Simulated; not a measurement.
YSi:

```xyz
4
Lattice="2.1433 -5.2838 0.0000 2.1433 5.2838 0.0000 0.0000 0.0000 3.8337" Properties=species:S:1:pos:R:3 pbc="T T T"
Y     2.1433   -3.7977    0.9584
Y     2.1433    3.7977    2.8752
Si    2.1433   -0.7981    0.9584
Si    2.1433    0.7981    2.8752
```

The cell is a database's computed one.

```yaml
Program: an electronic-structure code
Task: relaxation of cell and atoms
Functional: BLYP
Dispersion: D3(BJ)
Potentials_or_basis: built-in PAW
Cutoff: "420 eV (not typed: the program's choice for these potentials)"
k_mesh: 7 × 7 × 7
Occupations: fermi-dirac, width 0.05 eV
Spin: no spin polarisation
```

At the start: volume 21.71 Å³/atom.

Problem. Where does the relaxation end?

Solution. It ends after 6 steps and the volume is 20.82 Å³/atom (-4.1 %); space group Cmcm (No. 63, to 0.05 Å).

The path:
| step | energy change (eV) | largest force (eV/Å) | volume (Å³) |
| --- | --- | --- | --- |
| 1 | 0.0000 | 0.2290 | 86.83 |
| 2 | -0.0464 | 0.0939 | 83.63 |
| 3 | -0.0466 | 0.0848 | 83.17 |
| 4 | -0.0478 | 0.0116 | 83.29 |
| 5 | -0.0478 | 0.0012 | 83.30 |
| 6 | -0.0475 | 0.0012 | 83.30 |

Final structure:
```
Y Si
1.0
     2.11776   -5.18950    0.00000
     2.11776    5.18950    0.00000
     0.00000    0.00000    3.78960
Y Si
2 2
Cartesian
  2.1178 -3.7275 0.9474
  2.1178 3.7275 2.8422
  2.1178 -0.8049 0.9474
  2.1178 0.8049 2.8422
```

Caveat: the plane-wave basis is chosen anew once the cell has moved, so the energies of steps on either side of that aren't comparable; pairwise dispersion overbinds metals, which lowers pressure and volume; the PAW data sets come from PBE, with cores solved anew for the run's functional, which leaves a small shift of forces and pressure.

Time and hardware: the BLYP+D3(BJ) cell relaxation behind this (4 atoms in its input) took 22 s of wall time on 2 threads of Arm Neoverse V1, with a peak memory of 0.42 GiB. Command: `dft run input.yaml --threads 2 --pin off --max-ram 5120MiB --backend cpu --events-out ev --progress --plain --runs-dir out`. The host was shared with other jobs. The program was a development build.
